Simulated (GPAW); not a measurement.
Runs of GPAW 26.7.0 on ZrSiTe. It takes space group P4/nmm (No. 129, tetragonal). Conventional cell: a = 3.690 Å, b = 3.690 Å, c = 9.560 Å, α = 90.00°, β = 90.00°, γ = 90.00°. Te (site symmetry 4mm) has 4 Zr at 2.89 Å as nearest neighbours. Zr (site symmetry 4mm) has 4 Si at 2.87 Å and 4 Te at 2.89 Å as nearest neighbours. Si (site symmetry -4m2) has 4 Si at 2.61 Å and 4 Zr at 2.87 Å as nearest neighbours. 

```csv
task,level,potentials or basis,spin,cell,eigensolver,band path,band points,spin axis theta (degrees),spin axis phi (degrees),gap on the mesh (eV),pressure (GPa),relaxed volume (Å³/atom),largest force (eV/Å)
band structure,OLYP,"PAW data sets generated in the run's folder for this functional, pw","SOC, no magnetisation",as given,davidson,"GXMGZRAZ,XR,MA",80,54.7,45,-,(c),-,(a)
relaxation of cell and atoms,PBEsol+D4,"PAW data sets generated in the run's folder for this functional, pw",off,relaxed,-,-,-,-,-,(b),0.1,20.72,0.05
relaxation of cell and atoms,PBEsol,"PAW data sets generated in the run's folder for this functional, pw",off,relaxed,-,-,-,-,-,0.08,0.0,21.22,0.02
band structure,BLYP,"PAW data sets generated in the run's folder for this functional, pw","SOC, no magnetisation",as given,davidson,"GXMGZRAZ,XR,MA",60,0,0,-,6.3,-,1.19
```

Alike in all rows: k mesh 5 × 5 × 2; cutoff (eV) 600; smearing fermi-dirac 0.05 eV.

Question: Estimate the missing entries.

Answer: (a) 1.20; (b) 0.13; (c) -0.3.

Caveats: spin-orbit coupling was added after a scalar SCF, so levels and gaps hold it while energy, forces, pressure and moments don't (some runs); this program's spin-orbit splittings come out too wide for heavy elements (some runs); the real-space grid changes only in steps as the cell moves (some runs); spin-orbit coupling is left out, which moves the levels of the heavy elements (some runs); an odd mesh through Γ misses points on the zone boundary, where band edges often lie (some runs).

A k mesh can miss the band edges, and rows without SOC leave out spin-orbit coupling on Te, Zr.

Wall time of the runs with 6 atoms in the input: BLYP band structure, 2.9 min; PBEsol cell relaxation, 3.7 min; OLYP band structure, 3.9 min; PBEsol+D4 cell relaxation, 5 min. They ran on one thread of AMD EPYC 7B13 (Zen 3). This isn't a like-for-like benchmark. The hosts were shared with other jobs.
